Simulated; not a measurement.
A 20-atom cell of PbCO₃ (Pnma) from a materials database, relaxed with r2SCAN+rVV10. It is orthorhombic, Pnma (No. 62); a = 5.989 Å, b = 5.174 Å, c = 8.514 Å in the conventional setting, 13.19 Å³ an atom. Pb is surrounded by 9 O at 2.59–2.75 Å; C is surrounded by 3 O at 1.29 Å; O is surrounded by 1 C at 1.29 Å and 3 Pb at 2.65–2.69 Å; O is surrounded by 1 C at 1.29 Å and 3 Pb at 2.59–2.75 Å.

```
Pb C O
1.0
     5.98885    0.00000    0.00000
     0.00000    5.17374    0.00000
     0.00000    0.00000    8.51355
Pb C O
4 4 12
Direct
  0.25515 0.25000 0.41693
  0.74485 0.75000 0.58307
  0.75515 0.25000 0.08307
  0.24485 0.75000 0.91693
  0.40824 0.25000 0.75999
  0.59176 0.75000 0.24001
  0.90824 0.25000 0.74001
  0.09176 0.75000 0.25999
  0.90638 0.03447 0.81606
  0.09362 0.53447 0.18394
  0.40638 0.46553 0.68394
  0.59362 0.96553 0.31606
  0.10092 0.75000 0.41115
  0.89908 0.25000 0.58885
  0.60092 0.75000 0.08885
  0.39908 0.25000 0.91115
  0.09362 0.96553 0.18394
  0.90638 0.46553 0.81606
  0.59362 0.53447 0.31606
  0.40638 0.03447 0.68394
```

4 runs of the program on this cell differ in the functional (and in the settings that go with it). Levels are in eV from each run's valence top; v1 is the last filled band, c1 the first empty one.

Run A, mean stress +5.3 GPa (compression positive):
```tsv
point	v4	v3	v2	v1	c1	c2
Γ	-0.37	-0.19	-0.13	-0.07	3.27	4.18
X	-0.40	-0.40	-0.15	-0.15	4.23	4.23
S	-0.33	-0.33	-0.33	-0.33	4.82	4.82
Y	-0.40	-0.40	-0.20	-0.20	4.45	4.45
Z	-0.42	-0.42	-0.26	-0.26	4.01	4.01
U	-0.36	-0.36	-0.33	-0.33	4.47	4.47
```

Run B, mean stress +0.7 GPa (compression positive):
```tsv
point	v4	v3	v2	v1	c1	c2
Γ	-0.63	-0.57	-0.45	-0.08	4.49	5.37
X	-0.59	-0.59	-0.39	-0.39	5.50	5.50
S	-0.36	-0.36	-0.36	-0.36	6.10	6.10
Y	-0.42	-0.42	-0.25	-0.25	5.79	5.79
Z	-0.87	-0.87	-0.70	-0.70	5.27	5.27
U	-0.81	-0.81	-0.78	-0.78	5.73	5.73
```

Run C, mean stress +0.6 GPa (compression positive):
```tsv
point	v4	v3	v2	v1	c1	c2
Γ	-0.67	-0.60	-0.46	-0.08	5.21	6.08
X	-0.63	-0.63	-0.40	-0.40	6.23	6.23
S	-0.36	-0.36	-0.36	-0.36	6.82	6.82
Y	-0.42	-0.42	-0.26	-0.26	6.52	6.52
Z	-0.90	-0.90	-0.74	-0.74	6.00	6.00
U	-0.84	-0.84	-0.82	-0.82	6.45	6.45
```

Run D, mean stress +1.2 GPa (compression positive):
```tsv
point	v4	v3	v2	v1	c1	c2
Γ	-0.45	-0.31	-0.24	-0.07	3.69	4.62
X	-0.40	-0.40	-0.27	-0.27	4.70	4.70
S	-0.34	-0.34	-0.34	-0.34	5.31	5.31
Y	-0.41	-0.41	-0.22	-0.22	4.94	4.94
Z	-0.53	-0.53	-0.37	-0.37	4.44	4.44
U	-0.47	-0.47	-0.45	-0.45	4.92	4.92
```

Problem. Match the runs to PBE, r2SCAN, HSE06, PBE0.

Solution. A is PBE, B is HSE06, C is PBE0, D is r2SCAN. In order of the gap: PBE 3.27, r2SCAN 3.69, HSE06 4.49, PBE0 5.21 eV.

Calculated for a static, non-magnetic cell.

No spin-orbit coupling is included; it can move band edges with weight on the heavy atoms by tenths of an eV.

The stress of a hybrid is loosely converged in these runs.

The meshes of the hybrids are coarse, so their gaps aren't converged to the digits shown.

Time and hardware: 6 timed runs behind this (inputs of 20 atoms) needed 17 s to 3.3 min of wall time each (median 74 s), on one NVIDIA H100 GPU, with 2 threads of AMD EPYC 7R13 (Zen 3). Among them: r2SCAN single point, 17 s; PBE band structure, 30 s; r2SCAN+rVV10 relaxation, 80 s; HSE06 single point, 2.4 min; PBE0 single point, 3.3 min. This isn't a like-for-like benchmark. The hosts were shared, so the times are rough. The program was a development build.
